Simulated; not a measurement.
## Equation of state of GdMg

```cif
data_structure
_symmetry_space_group_name_H-M 'P 1'
_symmetry_Int_Tables_number 1
_cell_length_a 3.8240
_cell_length_b 3.8240
_cell_length_c 3.8240
_cell_angle_alpha 90.000
_cell_angle_beta 90.000
_cell_angle_gamma 90.000
_cell_volume 55.92
loop_
_atom_site_label
_atom_site_type_symbol
_atom_site_fract_x
_atom_site_fract_y
_atom_site_fract_z
_atom_site_occupancy
Gd1 Gd 0.00000 0.00000 0.00000 1
Mg1 Mg 0.50000 0.50000 0.50000 1
```

The runs use the primitive cell with vectors (3.824, 0.000, 0.000), (0.000, 3.824, 0.000), (0.000, 0.000, 3.824) Å, to which the k mesh refers.

The conventional cell has a = 3.824 Å, b = 3.824 Å, c = 3.824 Å, α = 90.00°, β = 90.00°, γ = 90.00°. Gd (atom 1) is surrounded by 8 Mg at 3.31 Å. Mg (atom 2) has 8 Gd at 3.31 Å as nearest neighbours.

The cell is COD entry 1522527, as deposited and not checked against the literature; nothing was relaxed.

Where the f shell is localised, expect the real compound to differ from this run without U.

Other magnetic orders may lie lower; this is the state that the run reached.

Spin–orbit coupling is left out, though it moves levels of the heavy atoms by tenths of an eV or more.

Levels of theory: DFT, PBE, all-electron LAPW, scalar-relativistic; DFT, PBE, PAW with the program's default frozen-core files, scalar-relativistic.

For LAPW: a Γ-centred 11×11×11 k mesh, Fermi–Dirac smearing of 0.05 eV, basis error target 0.25 meV/atom, spin-polarised from start moments Gd1 7 μB. PAW takes a cutoff of 420 eV at this cell. The runs share mesh, smearing and spin set-up. Plane-wave (PAW) pressures include the program's estimate of the Pulay term.

The cell above is scaled evenly, with fractional coordinates and shape held.

**Question.** Estimate the equilibrium volume and bulk modulus that all-electron LAPW gives for this fixed shape.

**Answer.** V0 = 28.22 Å³/atom, B0 = 37 GPa, B0′ = 3.7, from a third-order Birch–Murnaghan fit to these pressures:
```tsv
V/V(cell)	V (Å³/atom)	P, LAPW (GPa)	P, PAW (GPa)	moment, LAPW (μB)	free energy over the lowest listed, PAW (meV/atom)
0.9405	26.296	2.98	2.99	7.58	16.7
0.9800	27.400	1.15	1.16	7.58	2.6
1.0000	27.959	0.35	0.35	7.58	0.0
1.0200	28.518	-0.39	-0.38	7.57	0.1
1.0600	29.637	-1.66	-1.66	7.56	7.3
```

PAW's V0 lies 0.02 % from the all-electron value and its B0 0.1 %. Symmetry fixes shape and coordinates here, so this is the relaxed modulus.

Run times: 10 timed runs behind this (inputs of 2 atoms) took 17 to 76 s of wall time each (median 37 s), on one thread (processor not recorded). Launch command: `dft run input.yaml --threads 1 --pin off --max-ram 3072MiB --backend cpu --events-out ev --progress --plain --runs-dir out`. The program was a development build.
